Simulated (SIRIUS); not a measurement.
# TaS2 in SIRIUS: convergence with k mesh

TaS2:

```
Ta S
1.0
     1.66881    0.96349    6.32841
    -1.66881    0.96349    6.32841
     0.00000   -1.92698    6.32841
Ta S
1 2
Cartesian
  0.0000 0.0000 3.1658
  0.0000 0.0000 7.9443
  0.0000 0.0000 11.0457
```

Measurements of this composition are mostly on another form, of space group No. 194.

- Program: SIRIUS 7.12.0
- Task: convergence study
- Functional: PBEsol
- Potentials or basis: all-electron FP-LAPW
- Cutoff: 190 eV
- Basis: apw+lo standard
- k mesh: 1 × 1 × 1
- Occupations: fermi-dirac, width 0.05 eV
- Spin: no spin polarisation

These are the settings of the first run; the series varies k mesh, with any setting tied to it.

Hardware: 1 thread of Arm Neoverse V2, with other jobs on the host.

**Question.** The values tried are 1 × 1 × 1, 3 × 3 × 3, 4 × 4 × 4, 5 × 5 × 5, 7 × 7 × 7, 9 × 9 × 9, 11 × 11 × 11, loosest first. From which on does the energy stay within 1 meV/atom of the tightest run that finished?

**Answer.** From 7 × 7 × 7 on.

| k mesh | energy less the tightest run, at zero smearing (meV/atom) | largest force (eV/Å) | SCF cycles | CPU time (s) | peak memory (GiB) |
| --- | --- | --- | --- | --- | --- |
| 1 × 1 × 1 | 2921.37 | 4.432 | 10 | 67 | 0.6 |
| 3 × 3 × 3 | -5.78 | 0.247 | 12 | 95 | 0.63 |
| 4 × 4 × 4 | 36.18 | 0.031 | 11 | 120 | 0.67 |
| 5 × 5 × 5 | -10.26 | 0.156 | 10 | 120 | 0.71 |
| 7 × 7 × 7 | -0.77 | 0.071 | 10 | 200 | 0.85 |
| 9 × 9 × 9 | -0.33 | 0.085 | 10 | 320 | 1.1 |
| 11 × 11 × 11 | 0.00 | 0.084 | 10 | 510 | 1.4 |

Against the tightest run, the largest force stays within 0.005 eV/Å from 9 × 9 × 9 on. Meshes of other sizes hit other points, so gaps and Fermi surfaces needn't settle smoothly. The tightest run that finished is the yardstick and may itself not be fully converged.

The run has no spin-orbit coupling, so splittings on Ta are missing.
